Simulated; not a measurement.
## EuS: single point with PBE

The system is EuS.

```xyz
6
Lattice="-2.0529 2.0529 14.2799 2.0529 -2.0529 14.2799 2.0529 2.0529 -14.2799" Properties=species:S:1:pos:R:3 pbc="T T T"
Eu    0.0000    0.0000   17.1308
Eu    0.0000    0.0000   11.4290
Eu    0.0000    0.0000    0.0000
S     0.0000    0.0000    2.9528
S     0.0000    0.0000   25.6070
S     0.0000    0.0000   14.2799
```

Measurements of this composition are mostly on another form, of space group No. 225.

```
Program             : unnamed code
Task                : single point
Functional          : PBE
Potentials or basis : built-in PAW
Cutoff              : 420 eV (not typed: the program's choice for these potentials)
k mesh              : 9 × 9 × 9
Occupations         : fermi-dirac, width 0.05 eV
Spin                : collinear spin, ferromagnetic start
Starting moments    : [7.0, 7.0, 7.0, 0.0, 0.0, 0.0] μB
```

The pressure is -0.1 GPa. The largest force is 0.027 eV/Å. The band gap on the k mesh is none (metal or under the smearing width) and the net moment is 20.97 μB per cell. The absolute moment is 21.37 μB per cell and the site moments are Eu +6.74, +6.72; S -0.06 μB.

Forces on the atoms (eV/Å):
```
Eu   0.000  0.000 -0.004
Eu   0.000  0.000  0.004
Eu   0.000  0.000  0.000
S    0.000  0.000  0.027
S    0.000  0.000 -0.027
S    0.000  0.000  0.000
```

Stress tensor (GPa, compression positive):
```
-0.27  0.00  0.00
 0.00 -0.27  0.00
 0.00  0.00  0.08
```

Levels at points of the mesh, in eV from the Fermi level:
Spin up:
```csv
k point,band 43,band 44,band 45,band 46,band 47,band 48
"(0.00, 0.00, 0.00)",-0.03,-0.03,0.02,0.04,0.04,0.44
```
Spin down:
```csv
k point,band 22,band 23,band 24,band 25,band 26,band 27
"(0.00, 0.00, 0.00)",-2.57,-2.50,-2.50,-0.15,0.57,0.69
```

Run time: 5.1 min on 2 threads of Intel(R) Xeon(R) Processor @ 2.50GHz (Skylake/Cascade Lake), with other jobs on the host, peak memory 1.4 GiB.

Caveat: spin-orbit coupling is left out, which moves the levels of the heavy elements; this functional lacks dispersion, which binds the layers, so the pressure and a relaxed spacing across them are unreliable; without U or exact exchange the f levels are misplaced, which can close gaps and shift moments and volumes. With open d or f shells a metallic result of PBE can be an artefact of self-interaction; +U or a hybrid may open a gap.
